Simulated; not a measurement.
**Ionic part of the dielectric constant of BP at 7 GPa, mode by mode**

The calculation used DFT PBEsol, scalar-relativistic, plane waves, PAW. Plane waves to 420 eV; Γ-centred k mesh 12×12×6; fixed occupations. No spin polarisation. Phonons by linear response, acoustic sum rule imposed.

Symmetry: P6_3mc, No. 186, hexagonal system. The conventional cell has a = 3.138 Å, b = 3.138 Å, c = 5.209 Å, α = 90.00°, β = 90.00°, γ = 120.00°. Around B (site symmetry 3m) lie 4 P at 1.93 to 1.95 Å. P (site symmetry 3m) has 4 B at 1.93 to 1.95 Å as nearest neighbours.

Other phases may be more stable at this pressure. The run warned that the force constants aren't converged on this k mesh, so the frequencies and all that is formed from them are rough. The bands were filled as in an insulator; under compression the gap may have closed between mesh points.

The primitive cell has V = 44.44 Å³ and ε∞,yy = 9.097. Each polar mode adds Δε = (4.92064×10⁷/V)·S/ν² along y, with S its oscillator strength in e²/amu, ν in cm⁻¹ and V in Å³.

Question: From these modes, find each Δε and ε0,yy.
| ν (cm⁻¹) | S_yy (e²/amu) |
| --- | --- |
| 839.1 | 0.1248 |

Answer:
```tsv
ν (cm⁻¹)	Δε
839.1	0.20
```

The sum is 0.196, so ε0,yy = 9.29; the run's tensor has 9.29.

Question: Where do the longitudinal modes lie for a wave vector along y?

Answer: At 848 cm⁻¹. The Lyddane–Sachs–Teller product Π(ν_LO/ν_TO)² = 1.02 matches ε0/ε∞ = 1.02.

This wurtzite form isn't the usual stable structure of the compound at low pressure.

Cost: 1 run of about 1.7 core-minutes, on Intel Xeon Platinum 8488C (Sapphire Rapids) (shared hosts).